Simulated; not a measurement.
# Sn2Pt: properties at the relaxed cell

One table from this session's results is given with a row withheld; the runs are named, their logs left out.

The COD entry's cell or inner coordinates are ideal or old and differ from later refinements, so a difference from it is no clean test against experiment.

Method: DFT PBE, scalar-relativistic, plane waves, PAW.

1 further run of the same task is left out (set aside as unsound or not needed).

**The starting structure**

It takes space group Fm-3m (No. 225, cubic). Conventional cell: a = 6.553 Å, b = 6.553 Å, c = 6.553 Å, α = 90.00°, β = 90.00°, γ = 90.00°. Sn (site symmetry -43m) is surrounded by 4 Pt at 2.84 Å. Pt (site symmetry m-3m) is surrounded by 8 Sn at 2.84 Å.

As a file:

```cif
data_structure
_symmetry_space_group_name_H-M 'P 1'
_symmetry_Int_Tables_number 1
_cell_length_a 4.6340
_cell_length_b 4.6340
_cell_length_c 4.6340
_cell_angle_alpha 60.000
_cell_angle_beta 60.000
_cell_angle_gamma 60.000
_cell_volume 70.37
loop_
_atom_site_label
_atom_site_type_symbol
_atom_site_fract_x
_atom_site_fract_y
_atom_site_fract_z
_atom_site_occupancy
Sn1 Sn 0.25000 0.25000 0.25000 1
Sn2 Sn 0.75000 0.75000 0.75000 1
Pt1 Pt 0.00000 0.00000 0.00000 1
```

This cell was relaxed beforehand with the same method: volume 23.46 Å³/atom, gap on the mesh none (metal).

The first run:

The input, input.yaml:

```yaml
crystal:
  lattice:
    - [0.0, 3.2767452955, 3.2767452955]
    - [3.2767452955, 0.0, 3.2767452955]
    - [3.2767452955, 3.2767452955, 0.0]
  atoms:
    - { symbol: Sn, position: [0.25, 0.25, 0.25] }
    - { symbol: Sn, position: [0.75, 0.75, 0.75] }
    - { symbol: Pt, position: [0.0, 0.0, 0.0] }
basis:
  ecutwfc: 420
kpoints:
  mp_grid: { grid: [12, 12, 12] }
  band_path:
    path:
      - [[0.0, 0.0, 0.0], [0.5, 0.0, 0.5], [0.625, 0.25, 0.625]]
      - [[0.375, 0.375, 0.75], [0.0, 0.0, 0.0], [0.5, 0.5, 0.5], [0.5, 0.25, 0.75], [0.5, 0.0, 0.5]]
    npoints: 14
hamiltonian:
  xc: pbe
scf:
  occupations: { method: gaussian, width: 0.1 }
  n_extra_bands: 7
output:
  forces: true
  stress: true
  eigenvalues: true
  populations: true
  dos: { projected: true, de: 0.02, nscf_kmesh: { grid: [18, 18, 18] } }
  bader: true
```

Started as:

```console
> dft run input.yaml --threads 1 --pin off --max-ram 2560MiB --backend cpu --events-out ev --progress --plain --runs-dir out
```

Among the steps run: Bands, states and charges; Back to the database's cell; Point at V/V0 = 0.97; Point at V/V0 = 1.03; Point at V/V0 = 0.94; The cell scaled to 1.06 of its volume; The cell scaled to 0.91 of its volume; Point at V/V0 = 1.10; The cell scaled to 0.88 of its volume.

One table of the session follows, with a row left open; its other results are not shown here.

It belongs to the step «Equation of state». 

| volume (Å³/atom) | energy above the lowest point (meV/atom) | pressure (GPa) |
| --- | --- | --- |
| 20.640 | 125.6 | 16.29 |
| 21.344 | 66.0 | 11.04 |
| 22.048 | 27.3 | 6.67 |
| 22.751 | 6.2 | 3.02 |
| 23.455 | 0.0 | -0.01 |
| 24.159 | ? | ? |
| 24.862 | 21.5 | -4.55 |
| 25.801 | 54.9 | -6.77 |

**Question.** Estimate the row for volume (Å³/atom) = 24.159.

Worked estimate for «energy above the lowest point (meV/atom)». A straight line through the neighbours (23.455, 0.0) and (24.862, 21.5) gives 0.0 + (21.5 − 0.0) × (24.159 − 23.455) / (24.862 − 23.455) = 10.8; a parabola fitted to 4 rows on both sides gives 6.0.

As computed: energy above the lowest point (meV/atom): 5.9; pressure (GPa): -2.50. In «energy above the lowest point (meV/atom)» the line misses by +4.9 and the parabola by +0.1.

Wall time of the runs with 3 atoms in the input, where recorded: PBE single point (9 runs), 5.9 to 53 s each on one thread of Intel Xeon Platinum 8488C (Sapphire Rapids); PBE cell relaxation, 26 s on one thread of Intel Xeon 6975P-C (Granite Rapids). The times give a sense of scale, and aren't a controlled comparison. The hosts were shared with other jobs. The program was a development build.
